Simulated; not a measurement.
**CuPd under changes of volume**

One of the cells (13.408 Å³/atom); the others are scaled copies at fixed shape and fractional positions:

```
Pd Cu
1.0
     1.35458    0.78207    4.21895
    -1.35458    0.78207    4.21895
     0.00000   -1.56413    4.21895
Pd Cu
1 1
Direct
  0.50000 0.50000 0.50000
  0.00000 0.00000 0.00000
```

The cell comes from a database or a generator and needn't be the stable form of this composition.

```yaml
Program: an electronic-structure code
Functional: LDA
Potentials_or_basis: all-electron LAPW, scalar-relativistic
Cutoff: 286 eV (chosen from the basis error)
Basis_error_allowed: 0.001 eV/atom
k_mesh: 11 × 11 × 11
Occupations: fermi-dirac, width 0.05 eV
Spin: no spin polarisation
```

| volume (Å³/atom) | energy over the lowest point (meV/atom) | pressure (GPa) |
| --- | --- | --- |
| 12.604 | 0.00 | 1.5 |
| 12.872 | 1.22 | -2.8 |
| 13.140 | ? | ? |
| 13.408 | 23.06 | -9.9 |
| 13.676 | 42.11 | -12.7 |
| 13.945 | 65.67 | -15.3 |
| 14.213 | 93.17 | -17.4 |

**Question.** What does the run at 13.140 Å³/atom give?

**Answer.** Energy over the lowest point 9.19 meV/atom; pressure -6.6 GPa.

Worked out: A Birch-Murnaghan fit of order 3 (a polynomial in V^(-2/3)) to the other rows has its minimum at 12.69 Å³/atom with B0 = V·E''(V) = 208 GPa and B' = 5.3 at fixed shape and positions, which overstates the stiffness. It gives 9.20 meV/atom at 13.140 Å³/atom, against the run's 9.19, and -dE/dV = -6.6 GPa, against -6.6.

Energies are extrapolated to zero smearing.

Time and hardware: 7 timed runs behind this (LDA single point; inputs of 2 atoms) took 44 to 56 s of wall time each (median 51 s), on one thread of Intel Xeon at 2.7 GHz. Launch command: `dft run input.yaml --threads 1 --pin off --max-ram 3072MiB --backend cpu --events-out ev --progress --plain --runs-dir out`. The hosts were shared, so the times are rough. The program was a development build.
